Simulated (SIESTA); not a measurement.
# SiRu under changes of volume

One of the cells (12.399 Å³/atom); the others are scaled copies at fixed shape and fractional positions:

```xyz
2
Lattice="2.9161 0.0000 0.0000 0.0000 2.9161 0.0000 0.0000 0.0000 2.9161" Properties=species:S:1:pos:R:3 pbc="T T T"
Ru    0.0000    0.0000    0.0000
Si    1.4581    1.4581    1.4581
```

The cell comes from a database or a generator and needn't be the stable form of this composition.

```yaml
Program: SIESTA 5.4.2
Functional: LDA
Potentials_or_basis: PseudoDojo 0.4 standard (LDA files)
Basis: DZP (energy shift 0.003 Ry; two zetas on semicore shells)
Grid_cutoff: 800 Ry
Energy_shift: 0.003 Ry
k_mesh: 9 × 9 × 9
Occupations: fermi-dirac, width 0.05 eV
Spin: no spin polarisation
```

| volume (Å³/atom) | energy over the lowest point (meV/atom) | pressure (GPa) |
| --- | --- | --- |
| 11.655 | 26.56 | 15.6 |
| 11.903 | 8.11 | 8.4 |
| 12.151 | 0.00 | 2.2 |
| 12.399 | 0.83 | -3.4 |
| 12.647 | ? | ? |
| 12.895 | 26.90 | -13.1 |
| 13.143 | 50.49 | -17.2 |

**Question.** What does the run at 12.647 Å³/atom give?

**Answer.** Energy over the lowest point 10.09 meV/atom; pressure -8.6 GPa.

Worked out: A Birch-Murnaghan fit of order 3 (a polynomial in V^(-2/3)) to the other rows has its minimum at 12.25 Å³/atom with B0 = V·E''(V) = 282 GPa and B' = 3.9. It gives 10.12 meV/atom at 12.647 Å³/atom, against the run's 10.09, and -dE/dV = -8.5 GPa, against -8.6.

Energies are extrapolated to zero smearing.

Caveats: the basis of atomic orbitals isn't converged, which shifts pressures, moduli and gaps.

Timing: 7 timed runs behind this (LDA single point; inputs of 2 atoms) needed 71 to 98 s of wall time each (median 89 s), on one thread of Arm Neoverse V1. Launch command of the longest: `siesta < SiRu.fdf > SiRu.out 2>&1`. The hosts were shared with other jobs, which can slow a run.
